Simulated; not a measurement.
## EuZn2P2, explained

**What was measured.** From “Dipolar Magnetic Interactions and A-type Antiferromagnetic Order in the Zintl Phase Insulator EuZn2P2”, 2022, arxiv:2203.12739, for a bulk crystal of EuZn2P2 at 213 K: lattice constant a 4.08497 ± 0.00018 Å.

“Carrier-induced transition from antiferromagnetic insulator to ferromagnetic metal in the layered phosphide EuZn2P2”, 2024, arxiv:2406.05819 reports, for a powder of EuZn2P2 at 300 K: lattice constant c 7.00784 ± 0.00005 Å.

The computed numbers are results of r²SCAN, scalar-relativistic (collinear spin) in a plane-wave PAW code at 500 eV, 8×8×4 k-mesh, Gaussian smearing of 0.05 eV. The datasets are the program's generated set soft_2.

The chain of runs began from a structure of the Materials Project database, expanded in volume; all values here are this work's own. Such entries can be computed or ordered models and not known phases.

The relaxed structure (symmetry read at 0.01 Å). It takes space group P-3m1 (No. 164, trigonal). The conventional cell has a = 4.058 Å, b = 4.058 Å, c = 6.891 Å, α = 90.00°, β = 90.00°, γ = 120.00°. Around Eu (site symmetry -3m) lie 6 P at 2.99 Å. P (site symmetry 3m) has 4 Zn at 2.44 to 2.51 Å as nearest neighbours. Zn (site symmetry 3m) is surrounded by 4 P at 2.44 to 2.51 Å. (Neighbours are counted to 15 % beyond the shortest distance.)

Results at this level of theory:

```
Volume                                                : 19.66 Å³/atom
Band gap                                              : zero (metallic)
Density of states at the Fermi level                  : about 0.1 states/(eV·atom)
Magnetic state                                        : ferromagnetic (the only order tried)
Site spin moments                                     : Eu 6.79 μB
Spin moment of the cell                               : 7.00 μB
Bader charges                                         : Eu 1.38; P -1.31; Zn 0.62 e
f electrons (orthogonalised atomic orbitals)          : Eu 6.90
Formation energy from the elements (0 K, uncorrected) : -0.87 eV/atom
Bulk modulus (Birch–Murnaghan)                        : 72 GPa
Pressure derivative B0′                               : 4.6
```

Formal charges Eu²⁺, P³⁻, Zn²⁺ leave Eu²⁺ with an open 4f⁷ shell. The run still finds no gap: within 0.1 eV of the Fermi level the projected states are 78 % Eu 4f, 11 % P 3p.

What moment should the f shell carry?

Hund's first rule gives Eu²⁺ with 7 f electrons 7 unpaired spins, a spin moment of 7 μB; the run has 6.79 μB on Eu (atomic spheres) and 6.90 f electrons on orthogonalised orbitals. The moment is close to the ion's, so in this run the shell is localised and nearly fully polarised.

Bader charges against formal ones: Eu +1.38 (+2), P −1.31 (−3), Zn +0.62 (+2). The cations give up 44 % of the formal charge; Bader charges stay under formal ones because the anions' density reaches into the cations' basins, the more so the higher the formal charge and the softer the anion.

How stiff is it, in energy terms?

B0·V0 = 71.7 GPa × 19.67 Å³ = 8.80 eV/atom sets the scale: near the minimum ΔE ≈ ½ B0 V0 x², with x = V/V0 − 1, and a pressure of 0.7 GPa squeezes the volume by about 1 %. At the ends of the curve: x = −4.0 % predicts 7.2 meV/atom and the run gives 7.8; x = +7.0 % predicts 21.3 meV/atom and the run gives 18.8. The curve is steeper than the parabola on the compressed side and flatter on the expanded side: the bulk modulus rises with pressure.

**Against experiment.** Measured lattice constant a of EuZn2P2: 4.08497 Å (213 K; “Dipolar Magnetic Interactions and A-type Antiferromagnetic Order in the Zintl Phase Insulator EuZn2P2”, 2022, arxiv:2203.12739). This calculation gives 4.058 Å (-0.7 %). 2 values of this kind are on record (4.08497 to 4.08685 Å); this one was drawn at random, those with a stated uncertainty first. Measured lattice constant c of EuZn2P2: 7.00784 Å (300 K; powder; “Carrier-induced transition from antiferromagnetic insulator to ferromagnetic metal in the layered phosphide EuZn2P2”, 2024, arxiv:2406.05819). This calculation gives 6.891 Å (-1.7 %). 2 values of this kind are on record (7.0019 to 7.00784 Å); this one was drawn at random, those with a stated uncertainty first. The calculation is for a static lattice, without zero-point motion or thermal expansion, which are too small to cover a miss of this size.

Without a U or exact exchange the f states pile up at the Fermi level, so the metal found here may be the functional's error. Scalar-relativistic only: spin–orbit splittings of the heavy atoms' levels are missing. The run wasn't fully tested for a lower electronic state. Site moments are of spin, integrated over atomic spheres. Only parallel moments were tried, so the real magnetic order may be another.

Run times: 6 of the runs behind this (inputs of 5 atoms) took 39 to 55 s of wall time each (median 43 s), on 4 threads of Arm Neoverse V2. Launch command: `dft run input.yaml --threads 4 --pin off --max-ram 7168MiB --backend cpu --events-out ev --progress --plain --runs-dir out`. The hosts were shared, and the program was a development build.
